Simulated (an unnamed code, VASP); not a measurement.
One calculation of EuO, two programs

```
CELL_PARAMETERS angstrom
0.00000 2.54157 2.54157
2.54157 0.00000 2.54157
2.54157 2.54157 0.00000
ATOMIC_POSITIONS crystal
Eu 0.00000 0.00000 0.00000
O 0.50000 0.50000 0.50000
```

Alike in both runs: task single point; functional PBE; k mesh 6 × 6 × 6; occupations gaussian, width 0.1 eV; collinear spin.

|  | VASP | unnamed code |
| --- | --- | --- |
| version | VASP 6.6.1 | unnamed code |
| potentials or method | VASP PAW PBE potentials, release 64 (Eu, O) | scalar-relativistic, plane waves, PAW |
| plane-wave cutoff (eV) | 520 | 420 |
| valence electrons in the cell | 23 | 23 |

|  | VASP | unnamed code | unnamed code less VASP |
| --- | --- | --- | --- |
| gap on the k mesh at the Fermi level (eV) | none | none | - |
| pressure (GPa) | -1.4 | -1.1 | +0.28 |
| net moment per atom (μB) | 3.49 | 3.49 | +0.001 |
| size of the moment on the site where the two differ most (μB) | 0.10 | 0.08 | -0.018 |

Site moments also hang on the region over which each program counts them. A gap of «none» marks a metal or a gap that the smearing closes. The functional is the same, so the differences come from potentials, cutoffs and numerics.

Caveats: spin-orbit coupling is left out, which moves the levels of the heavy elements; a cell with one magnetic atom can't hold antiferromagnetic order, which such compounds often take; without U or exact exchange the f levels are misplaced, which can close gaps and shift moments and volumes. With open d or f shells a metallic result of PBE can be an artefact of self-interaction; +U or a hybrid may open a gap. The state reached can hang on the start; a lower one may exist.

How long it took:

- unnamed code: 2.5 s of wall time on 1 thread of an Arm Neoverse V2, started by `dft run input.yaml --threads 1 --pin off --max-ram 2048MiB --backend cpu --events-out ev --progress --plain --runs-dir out`.

Each time is that of a single run on a host shared with other jobs, which can slow it. A run may also have computed things that aren't shown. The unnamed code was a development build. These times show the scale of the cost.
